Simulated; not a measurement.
**Quadrupolar parameters in Ba2MgB6O12**

The cell is a computed structure from the Materials Project (it need not be an observed phase).

Space group R-3:H (No. 148); a = 7.1494, c = 17.0625 Å, γ = 120.00°.

```
site  Wyckoff  site symmetry       x       y       z
  Ba       6c             3.  0.0000  0.0000  0.7910
  Mg       3a            -3.  0.0000  0.0000  0.0000
   B      18f              1  0.2239  0.1673  0.4115
 O10      18f              1  0.6737  0.1020  0.4125
 O16      18f              1  0.0539  0.2151  0.4116
```

One atom of each set is listed; the run and its k-mesh use a cell of 21 atoms with edges of 7.03, 7.03, 7.03 Å.

Method: Kohn–Sham DFT, PBE, plane waves and PAW, scalar-relativistic, 420 eV cutoff, Γ-centred 4×4×4 k-points, Fermi–Dirac smearing 0.02 eV.

Conventions: |V_zz| ≥ |V_yy| ≥ |V_xx|, η = (V_xx − V_yy)/V_zz, C_Q = eQV_zz/h.

¹³⁷Ba: I = 3/2, Q = 236.0 mb; Mg-25: I = 5/2, Q = 199.4 mb; B-11: I = 3/2, Q = 40.59 mb; ¹⁷O: I = 5/2, Q = -25.58 mb. Quadrupole moments are those of Pyykkö's year-2017 table.

```csv
site,atoms,first shell,"V_xx, V_yy, V_zz (10²¹ V/m²)",η,C_Q (MHz)
Ba,2,9 O at 2.78–2.94 Å,"-2.45, -2.45, 4.90",0.00,28.0
Mg,1,6 O at 2.15 Å,"0.35, 0.35, -0.69",0.00,-3.34
B,6,3 O at 1.33–1.42 Å,"-0.38, -2.03, 2.42",0.68,2.37
O10,6,"1 B at 1.33 Å, 1 Mg at 2.15 Å, angle 122°; also 2 Ba at 2.78–2.94 Å","2.08, 4.19, -6.27",0.34,3.88
O16,6,"2 B at 1.41–1.42 Å, angle 124°; also 1 Ba at 2.93 Å","-2.22, -5.67, 7.89",0.44,-4.88
```

An axis of threefold or higher order runs through Ba and Mg, so V_zz lies along it and η is zero. At B V_zz stands upright on the plane through its three neighbours (within 2°). At O16 V_zz runs parallel to the line that joins its two neighbours (within 2°).

Without spin–orbit coupling (the program notes it for Ba) the gradients can shift by some per cent, and by up to a factor of two, as the program warns.

Hardware: 1 thread of Arm Neoverse V1 (aarch64; 8 cores open to the job, memory cap 2.5 GiB, no GPU), a shared host with a load of 0.4 a core. Wall time 35 s, CPU time 34 s, peak memory 0.67 GiB.
